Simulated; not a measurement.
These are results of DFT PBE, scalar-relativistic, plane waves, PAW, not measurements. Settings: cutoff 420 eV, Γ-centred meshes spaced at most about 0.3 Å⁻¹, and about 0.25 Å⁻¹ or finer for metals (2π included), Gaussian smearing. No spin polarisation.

All energies are static (0 K, no zero-point motion).

Two relaxed structures of PtI3:

A.

```
CELL_PARAMETERS angstrom
3.60135 -6.15796 0.00000
3.60135 6.15796 0.00000
-2.71835 0.00000 13.29416
ATOMIC_POSITIONS crystal
Pt 0.90287 0.09713 0.25000
Pt 0.09713 0.90287 0.75000
Pt 0.00000 0.50000 0.50000
Pt 0.50000 0.00000 0.00000
I 0.93254 0.81172 0.35866
I 0.18828 0.06746 0.14134
I 0.06746 0.18828 0.64134
I 0.81172 0.93254 0.85866
I 0.34324 0.83364 0.61989
I 0.16636 0.65676 0.88011
I 0.65676 0.16636 0.38011
I 0.83364 0.34324 0.11989
I 0.43910 0.23575 0.87625
I 0.76425 0.56090 0.62375
I 0.56090 0.76425 0.12376
I 0.23575 0.43910 0.37624
```

B.

```
CELL_PARAMETERS angstrom
3.50463 2.02340 6.31476
-3.50463 2.02340 6.31476
0.00000 -4.04680 6.31476
ATOMIC_POSITIONS crystal
Pt 0.50000 0.50000 0.50000
Pt 0.00000 0.00000 0.00000
I 0.10079 0.39921 0.75000
I 0.75000 0.10079 0.39921
I 0.39921 0.75000 0.10079
I 0.89921 0.60079 0.25000
I 0.25000 0.89921 0.60079
I 0.60079 0.25000 0.89921
```

Problem. Which is lower in energy, and by how much?

Solution. A is lower, by 118 meV/atom. A has space group C2/c (No. 15), 36.9 Å³/atom and a gap of 0.31 eV on its mesh; B has the AlF3 type, space group R-3c (No. 167), 33.6 Å³/atom and no gap. Counting I atoms around Pt (those within 1.25 times the shortest such distance or 1.15 times the sum of covalent radii; a plus sign parts nearer from farther groups; a slash parts the counts of unlike sites), A has Pt 4+2/6 and B has Pt 6. The lower one is the more open, so pressure narrows the difference. In A, Pt on a site of symmetry 2 has 6 I at 2.68–2.78 Å; Pt on a site of symmetry -1 is surrounded by 4 I at 2.64–2.65 Å and 2 I at 3.25 Å; I on its first site has 1 Pt at 2.71 Å; 2 more sites not described. In B, Pt is surrounded by 6 I at 2.77 Å; I has 2 Pt at 2.77 Å. Origin: A, reached from a Materials Project cell; B, invented.

These runs have no spin–orbit coupling, which can matter for I and Pt. Kohn–Sham gaps at this level usually fall short of measured ones. The missing spin–orbit coupling can work the other way here. Cells relaxed within their symmetry can be saddle points.
